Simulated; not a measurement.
Level of theory: DFT PBE, scalar-relativistic, plane waves, PAW. All cells share a 420 eV cutoff and Γ-centred k meshes spaced at most about 0.3 Å⁻¹ (about 0.25 or finer for metals, 2π included). No spin polarisation.

All energies are static (0 K, no zero-point motion).

Compare these two cells of Ca₃Pd, each relaxed at this level.

A.

```cif
data_structure
_symmetry_space_group_name_H-M 'Pnma'
_symmetry_Int_Tables_number 62
_cell_length_a 7.7741
_cell_length_b 9.7541
_cell_length_c 6.6539
_cell_angle_alpha 90.000
_cell_angle_beta 90.000
_cell_angle_gamma 90.000
_cell_volume 504.56
loop_
_atom_site_label
_atom_site_type_symbol
_atom_site_symmetry_multiplicity
_atom_site_Wyckoff_symbol
_atom_site_fract_x
_atom_site_fract_y
_atom_site_fract_z
_atom_site_occupancy
Ca1 Ca 8 d 0.67131 0.06562 0.33747 1
Ca2 Ca 4 c 0.54032 0.25000 0.85811 1
Pd1 Pd 4 c 0.87747 0.25000 0.04769 1
```

B.

```cif
data_structure
_symmetry_space_group_name_H-M 'P6_3/m'
_symmetry_Int_Tables_number 176
_cell_length_a 8.2105
_cell_length_b 8.2105
_cell_length_c 4.4211
_cell_angle_alpha 90.000
_cell_angle_beta 90.000
_cell_angle_gamma 120.000
_cell_volume 258.11
loop_
_atom_site_label
_atom_site_type_symbol
_atom_site_symmetry_multiplicity
_atom_site_Wyckoff_symbol
_atom_site_fract_x
_atom_site_fract_y
_atom_site_fract_z
_atom_site_occupancy
Ca1 Ca 6 h 0.39185 0.30226 0.25000 1
Pd1 Pd 2 c 0.33333 0.66667 0.25000 1
```

**Question.** Which is lower in energy, and by how much?

**Answer.** A is lower, by 47 meV/atom. A has space group Pnma (No. 62), 31.5 Å³/atom and no gap on its mesh; B has space group P6_3/m (No. 176), 32.3 Å³/atom and no gap. Counting all near atoms (those within 1.25 times the shortest distance at each site; a plus sign parts nearer from farther groups; a slash parts the counts of unlike sites), A has Ca 2/2+4, Pd 6+2 and B has Ca 11, Pd 9. In A, around Ca on a site of symmetry 1 lie 2 Pd at 3.01–3.09 Å, 1 Pd at 3.40 Å and 9 Ca at 3.60–4.03 Å; Ca on a site of symmetry m is surrounded by 2 Pd at 2.91–2.98 Å and 10 Ca at 3.73–4.03 Å; Pd is surrounded by 6 Ca at 2.91–3.09 Å and 2 Ca at 3.40 Å. In B, Ca has 3 Pd at 3.08–3.26 Å and 8 Ca at 3.58–3.71 Å; Pd has 9 Ca at 3.08–3.26 Å. Origin: A, reached from a Materials Project cell; B, invented.

Cells relaxed within their symmetry can be saddle points.
